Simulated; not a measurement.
BaHI, one cell by several methods

```xyz
6
Lattice="4.7758 0.0000 0.0000 0.0000 4.7758 0.0000 0.0000 0.0000 7.8002" Properties=species:S:1:pos:R:3 pbc="T T T"
Ba    2.3879    0.0000    6.4500
Ba    0.0000    2.3879    1.3503
H     2.3879    2.3879    0.0000
H     0.0000    0.0000    0.0000
I     0.0000    2.3879    5.1448
I     2.3879    0.0000    2.6555
```

Atoms are numbered in the order listed.

Conventional cell: a = 4.776 Å, b = 4.776 Å, c = 7.800 Å, α = 90.00°, β = 90.00°, γ = 90.00°. Around Ba (atom 1) lie 4 H at 2.74 Å. H (atom 3) has 4 Ba at 2.74 Å as nearest neighbours. Around I (atom 5) lie 4 H at 3.57 Å and 6 Ba at 3.62 to 4.01 Å.

The cell is the one relaxed in the Materials Project (mp-23862), not relaxed further here; entries there can be hypothetical.

Spin–orbit coupling is left out, though it moves levels of the heavy atoms by tenths of an eV or more.

All numbers are computed: DFT, PBE, PAW with the program's default frozen-core files, scalar-relativistic; DFT, PBE, all-electron LAPW, scalar-relativistic.

For PAW: a Γ-centred 4×4×3 k mesh, Fermi–Dirac smearing of 0.02 eV, cutoff 420 eV, no spin polarisation. LAPW targets a basis error of 1 meV/atom. The runs share mesh, smearing and spin set-up. Plane-wave (PAW) pressures include the program's estimate of the Pulay term.

Stress and pressure are positive in compression.

Levels count from the top of the valence band.

PAW results:

```json
{"quantity": "pressure (GPa)", "PAW": "-0.26"}
{"quantity": "stress xx (GPa)", "PAW": "-0.37"}
{"quantity": "stress zz (GPa)", "PAW": "-0.02"}
{"quantity": "force on Ba1, z (eV/Å)", "PAW": "0.058"}
{"quantity": "force on I5, z (eV/Å)", "PAW": "0.030"}
{"quantity": "band gap (eV)", "PAW": "2.809"}
{"quantity": "highest filled level at X (eV)", "PAW": "-0.442"}
{"quantity": "lowest empty level at X (eV)", "PAW": "3.730"}
{"quantity": "highest filled level at Z (eV)", "PAW": "0.000"}
{"quantity": "lowest empty level at Z (eV)", "PAW": "2.809"}
```

(1) What does full-potential LAPW give for the same quantities?

Results:

(1) 
| quantity | LAPW |
| --- | --- |
| pressure (GPa) | -0.25 |
| stress xx (GPa) | -0.37 |
| stress zz (GPa) | -0.02 |
| force on Ba1, z (eV/Å) | 0.058 |
| force on I5, z (eV/Å) | 0.030 |
| band gap (eV) | 2.810 |
| highest filled level at X (eV) | -0.442 |
| lowest empty level at X (eV) | 3.730 |
| highest filled level at Z (eV) | 0.000 |
| lowest empty level at Z (eV) | 2.810 |

Cost: of two timed runs behind this (inputs of 6 atoms), the shorter took 77 s of wall time and the longer 84 s, on 2 threads of Intel Xeon at 2.5 GHz (Skylake/Cascade Lake). Launch command: `dft run input.yaml --threads 2 --pin off --max-ram 6144MiB --backend cpu --events-out ev --progress --plain --runs-dir out`. The hosts were shared, and the program was a development build.
